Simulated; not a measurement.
# A film clamped to a substrate in Na$_{2}$S

Computed with an electronic-structure code, DFT PBEsol, scalar-relativistic, plane waves, PAW. Cutoff 420 eV, Γ-centred 8×8×8 k-points, Gaussian smearing of 0.05 eV. No spin polarisation. Energies are free energies at this smearing, counted from the undisturbed cell; pressure is positive in compression.

The undisturbed cell (as given, not relaxed at this level; it stands at -0.3 GPa):

```xyz
3
Lattice="0.0000 3.2630 3.2630 3.2630 0.0000 3.2630 3.2630 3.2630 0.0000" Properties=species:S:1:pos:R:3 pbc="T T T"
Na    1.6315    1.6315    1.6315
Na    4.8945    4.8945    4.8945
S     0.0000    0.0000    0.0000
```

The cell (3 atoms, V0 = 69.48 Å³) is strained by p along both x and y and by q along z, fractional coordinates fixed. τp = (1/V0) ∂E/∂p = (σxx + σyy)(1 + p)(1 + q) and τq = (1/V0) ∂E/∂q = σzz(1 + p)², with tension positive.

```csv
p,q,ΔE (meV/atom),τp (GPa),τq (GPa)
0.000,0.000,0.00,0.64,0.32
-0.040,0.000,13.77,-5.67,-1.19
0.040,0.000,18.52,5.56,1.33
0.000,-0.040,4.61,-0.75,-1.96
0.000,0.040,7.89,1.73,2.37
```

**Question.** Get the second derivatives of the energy density.

**Answer.** Central differences give A = ∂τp/∂p = 140 GPa (C11 + C22 + 2 C12), C = ∂τq/∂q = 54 GPa (C33) and the cross term B = ∂τq/∂p = 31 GPa (C13 + C23); ∂τp/∂q = 31 GPa must equal B, and any difference shows higher-order terms. Steps this large leave an error of some per cent of A or C in all of these, which can swamp a small B. The ions are clamped. In a cubic crystal C11 = C = 54, C12 = B/2 = 15.7 GPa and A should be 2(C11 + C12) = 140 GPa; the bulk modulus is (C11 + 2 C12)/3 = 28.5 GPa.

**Question.** A film of this crystal grows with z along the normal on a substrate that imposes p. How does its thickness respond, and what does the misfit cost?

**Answer.** Count p and q from the stress-free cell. A free surface needs τq = 0, so q = −(B/C) p = -0.58 p. The energy density left is (A − B²/C) p²/2 = M p², with the biaxial modulus M = 61 GPa; a misfit of 1 % costs 0.88 meV/atom, against 1.01 meV/atom if the thickness were held.

At p = -0.080 the energies along q are 144.9 (q = -0.080), 97.3 (q = -0.040), 68.9 (q = 0.000), 57.9 (q = 0.040), 62.5 (q = 0.080) meV/atom.

**Question.** Does the linear rule hold at this misfit?

**Answer.** A parabola through the lowest point and its neighbours has its minimum at q = 0.048, 57.6 meV/atom. With the stress left in the starting cell, τp0 and τq0, linear elasticity gives q = −(τq0 + Bp)/C = 0.041 and E = V0(τp0 p + τq0 q + Ap²/2 + Bpq + Cq²/2)/N = 51.0 meV/atom. The energies differ by more than a tenth, so the quadratic law fails here: the gap holds the anharmonic part, with some error from the wide steps. Cubic terms also shift the vertex of so wide a parabola.

Time and hardware: 25 of the runs behind this (PBEsol single point; inputs of 3 atoms) needed 1.1 to 3.6 s of wall time each (median 2.5 s), on one thread of Arm Neoverse V2. Launch command: `dft run input.yaml --threads 1 --pin off --max-ram 2560MiB --backend cpu --events-out ev --progress --plain --runs-dir out`. The hosts were shared with other jobs. The program was a development build.
